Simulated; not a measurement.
Cu3Pt: band structure with PBEsol

The system is Cu3Pt.

```
CELL_PARAMETERS angstrom
3.71000 0.00000 0.00000
0.00000 3.71000 0.00000
0.00000 0.00000 3.71000
ATOMIC_POSITIONS crystal
Pt 0.00000 0.00000 0.00000
Cu 0.50000 0.50000 0.00000
Cu 0.50000 0.00000 0.50000
Cu 0.00000 0.50000 0.50000
```

```json
{
 "Program": "unnamed code",
 "Task": "band structure",
 "Functional": "PBEsol",
 "Potentials or basis": "all-electron LAPW, scalar-relativistic",
 "Cutoff": "271 eV (chosen from the basis error)",
 "Basis error allowed": "0.002 eV/atom",
 "k mesh": "5 × 5 × 5",
 "Occupations": "fermi-dirac, width 0.05 eV",
 "Spin": "no spin polarisation"
}
```

The pressure is -6.1 GPa and the band gap along the path is none (metal or under the smearing width).

Levels at the corners of the path, in eV from the Fermi level:
```csv
point,band 46,band 47,band 48,band 49,band 50,band 51,band 52,band 53,band 54,band 55
Γ,-0.71,-0.15,-0.15,-0.15,1.73,1.73,1.73,7.03,8.74,8.74
X,-1.67,-1.51,-1.26,-1.13,-0.20,6.54,6.54,7.43,7.43,7.53
M,-1.83,-1.55,-1.55,-0.14,-0.14,0.75,1.69,8.98,10.10,10.10
Γ,-0.71,-0.15,-0.15,-0.15,1.73,1.73,1.73,7.03,8.74,8.74
R,-0.82,-0.82,-0.56,-0.56,-0.52,-0.52,-0.52,3.67,5.33,5.33
X,-1.67,-1.51,-1.26,-1.13,-0.20,6.54,6.54,7.43,7.43,7.53
```

Run time: 11 s on 2 threads of Arm Neoverse V2, on a shared host, peak memory 0.35 GiB.

Caveat: the k mesh is thin for a metal, which can move the energy by tens of meV per atom; spin-orbit coupling is left out, which moves the levels of the heavy elements.
